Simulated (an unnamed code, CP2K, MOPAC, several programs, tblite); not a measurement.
Energy against volume for CsO2H3 (Amm2) from a database structure, at fixed shape and fractional coordinates, computed by several methods (PBE and r2SCAN, where shown, with plane waves in the unnamed code); the cell shown is that of r2SCAN. With free coordinates or axes held, a curve is too stiff, and on another method's shape its minimum isn't the method's own volume. Space group Amm2 (No. 38), orthorhombic; conventional cell a = 4.242 Å, b = 4.455 Å, c = 8.125 Å, 12.80 Å³ an atom. Cs is surrounded by 12 H at 3.10–3.23 Å and 12 O at 3.24–3.56 Å; H is surrounded by 1 O at 0.97 Å and 4 Cs at 3.14 Å; H is surrounded by 1 O at 1.02 Å and 4 Cs at 3.10–3.23 Å; O is surrounded by 1 H at 0.97 Å and 6 Cs at 3.24–3.48 Å; O is surrounded by 2 H at 1.02 Å and 6 Cs at 3.30–3.56 Å. The values are computed, spin-unpolarised, and not measurements. Energies count from each curve's lowest point; fits are third-order Birch-Murnaghan.

```xyz
6
Lattice="4.2417 0.0000 0.0000 0.0000 2.2276 4.0626 0.0000 -2.2276 4.0626" Properties=species:S:1:pos:R:3 pbc="T T T"
Cs    0.0000    0.0000    7.9739
H     2.1209    0.0000    4.5597
H     2.1209   -0.8360    2.1305
H     2.1209    0.8360    2.1305
O     2.1209    0.0000    5.5286
O     2.1209    0.0000    2.7128
```

**Question.** r2SCAN, on the shape of its own relaxed cell, gives
```
V (Å³/atom)  E (meV/atom)
     12.028          9.26
     12.412          2.21
     12.796          0.00
     13.179          1.97
     13.563          7.55
```
What equilibrium volume and bulk modulus follow?

**Answer.** V₀ = 12.80 Å³ an atom and B₀ = 58 GPa.

GFN2-xTB (tblite), on the shape of the cell shown, as a cluster of 48 atoms at the zone centre:
```tsv
V (Å³/atom)	E (meV/atom)
11.260	108.81
12.028	84.02
12.796	50.79
13.563	21.76
14.331	0.00
```
The lowest point is an end point, so the minimum isn't bracketed.

PM7 (MOPAC), on the shape of the cell shown, as a cluster of 48 atoms at the zone centre:

| V (Å³/atom) | E (meV/atom) |
| --- | --- |
| 11.260 | 31.20 |
| 12.028 | 0.00 |
| 12.796 | 34.22 |
| 13.563 | 33.58 |
| 14.331 | 51.66 |

The points scatter about a smooth fit, so no fit is quoted.

light PBE (260 eV, its own mesh), on the shape of the cell shown:
```
V (Å³/atom)  E (meV/atom)
     11.772         38.73
     12.284         41.28
     12.796          0.00
     13.307          3.63
     13.819         15.08
     14.331         16.66
```
The points scatter about a smooth fit, as a low cutoff and a light mesh can make them, so no fit is quoted.

PBE/SZV (CP2K), on the shape of the cell shown:
```csv
V (Å³/atom),E (meV/atom)
11.260,198.51
12.028,110.49
12.796,52.46
13.563,17.50
14.331,0.00
```
The lowest point is an end point, so the minimum isn't bracketed.

Wall times, where recorded: PBE single point in the unnamed code (6 runs, 6 atoms), 0.35 to 0.49 s each on 2 threads; r2SCAN single point in the unnamed code (5 runs, 6 atoms), 5.2 to 7 s each on 2 threads. They ran on Intel Xeon Platinum 8488C (Sapphire Rapids). The times give a sense of scale. The hosts were shared, and the unnamed code was a development build.
